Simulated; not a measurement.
NdNiC2:

```
Nd Ni C
1.0
     3.84733    0.00000    0.00000
     0.00000    2.25572    3.04360
     0.00000   -2.25572    3.04360
Nd Ni C
1 1 2
Direct
  0.00000 0.00390 0.00390
  0.50000 0.61525 0.61525
  0.50000 0.15473 0.45612
  0.50000 0.45612 0.15473
```

The cell is a database's computed one.

Alike in all runs: program unnamed; functional PBEsol; potentials or basis built-in PAW; cutoff 420 eV (not typed: the program's choice for these potentials); k mesh 7 × 7 × 7; occupations fermi-dirac, width 0.05 eV.

The same cell was started in several ways:

| start | free energy over the lowest (meV/atom) | net moment (μB) | site or absolute moments (μB) | gap |
| --- | --- | --- | --- | --- |
| no spin polarisation | 375.9 | - | - | none (metal or under the smearing width) |
| collinear spin, antiferromagnetic start of up to 3 μB | 0.0 | 3.56 | Nd +3.20; Ni +0.02; C -0.00 | none (metal or under the smearing width) |
| collinear spin, ferromagnetic start of up to 4.5 μB | 0.0 | 3.56 | Nd +3.20; Ni +0.02; C -0.00 | none (metal or under the smearing width) |
| collinear spin, ferromagnetic start of up to 3 μB | 0.0 | 3.56 | Nd +3.20; Ni +0.02; C -0.00 | none (metal or under the smearing width) |
| collinear spin, ferrimagnetic start of up to 3 μB | 0.0 | 3.56 | Nd +3.20; Ni +0.02; C -0.00 | none (metal or under the smearing width) |
| collinear spin, random start of up to 2.46 μB | 0.0 | -3.56 | Nd -3.20; Ni -0.02; C +0.00 | none (metal or under the smearing width) |

Allowing spin polarisation gains 376 meV/atom. A still lower state may exist.

Caveats: without U or exact exchange the f levels are misplaced, which can close gaps and shift moments and volumes; the magnetic or orbital state may not be the lowest (some runs); spin-orbit coupling is left out, which moves the levels of the heavy elements (some runs).

Time and hardware: 6 timed runs behind this (PBEsol single point; inputs of 4 atoms) took 7.2 s to 3.2 min of wall time each (median 2.8 min), on 2 threads of Arm Neoverse V2. Launch command: `dft run input.yaml --threads 2 --pin off --max-ram 5632MiB --backend cpu --events-out ev --progress --plain --runs-dir out`. The hosts were shared, so the times are rough. The program was a development build.
